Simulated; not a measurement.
**ZrO₂ (Fm-3m), random displacements**

These are results of DFT PBEsol, scalar-relativistic, plane waves, PAW, not measurements. The runs took a 300 eV cutoff, a Γ-centred 6×6×6 mesh and Gaussian smearing (0.05 eV). The cutoff lies under the one recommended for these potentials. No spin polarisation. Energies are free energies at this smearing, counted from the undisturbed cell; pressure is positive in compression.

Reference structure (as given, not relaxed at this level; this fluorite-type form isn't the usual structure):

```yaml
crystal:
  lattice:
    - [5.07000, 0.00000, 0.00000]
    - [0.00000, -5.07000, 0.00000]
    - [0.00000, 0.00000, -5.07000]
  atoms:
    - { symbol: Zr, position: [0.00000, 0.50000, 0.50000] }
    - { symbol: Zr, position: [0.50000, 0.00000, 0.50000] }
    - { symbol: Zr, position: [0.50000, 0.50000, 0.00000] }
    - { symbol: Zr, position: [0.00000, 0.00000, 0.00000] }
    - { symbol: O, position: [0.25000, 0.25000, 0.25000] }
    - { symbol: O, position: [0.75000, 0.75000, 0.25000] }
    - { symbol: O, position: [0.75000, 0.25000, 0.75000] }
    - { symbol: O, position: [0.25000, 0.75000, 0.75000] }
    - { symbol: O, position: [0.75000, 0.75000, 0.75000] }
    - { symbol: O, position: [0.25000, 0.25000, 0.75000] }
    - { symbol: O, position: [0.25000, 0.75000, 0.25000] }
    - { symbol: O, position: [0.75000, 0.25000, 0.25000] }
```

The atoms are displaced (Å, in the unstrained cell):

```csv
atom,ux,uy,uz
Zr1,0.019,0.032,0.008
Zr2,0.078,-0.078,-0.210
Zr3,-0.068,0.024,0.117
Zr4,-0.028,0.025,0.047
O5,0.000,-0.194,0.002
O6,0.000,-0.097,-0.117
O7,0.059,0.101,0.074
O8,0.246,0.065,-0.121
O9,-0.053,-0.045,0.029
O10,0.069,-0.036,-0.080
O11,-0.100,-0.023,0.072
O12,-0.221,0.227,0.178
```

The cell is not strained.

(1) What are the energy change, the stress and the forces?

Results:

(1) ΔE = 252.7 meV/atom; stress (xx, yy, zz, yz, xz, xy; compression positive) (11.09, 14.71, 8.35, -3.96, -2.97, 2.33) GPa; gap on the mesh 2.66 eV.
```tsv
atom	Fx (eV/Å)	Fy	Fz
Zr1	0.23	-1.56	2.72
Zr2	-1.22	1.86	4.81
Zr3	2.39	0.10	-5.14
Zr4	-0.07	1.04	-3.32
O5	-1.87	1.35	-1.23
O6	0.21	2.76	0.50
O7	1.12	-2.85	0.08
O8	-4.78	-2.65	3.71
O9	3.13	1.39	-1.62
O10	-1.54	1.49	1.19
O11	0.37	-0.84	-1.08
O12	2.01	-2.08	-0.64
```

Cost: 1 run of about 1.1 core-minutes, on Arm Neoverse V1 (shared hosts).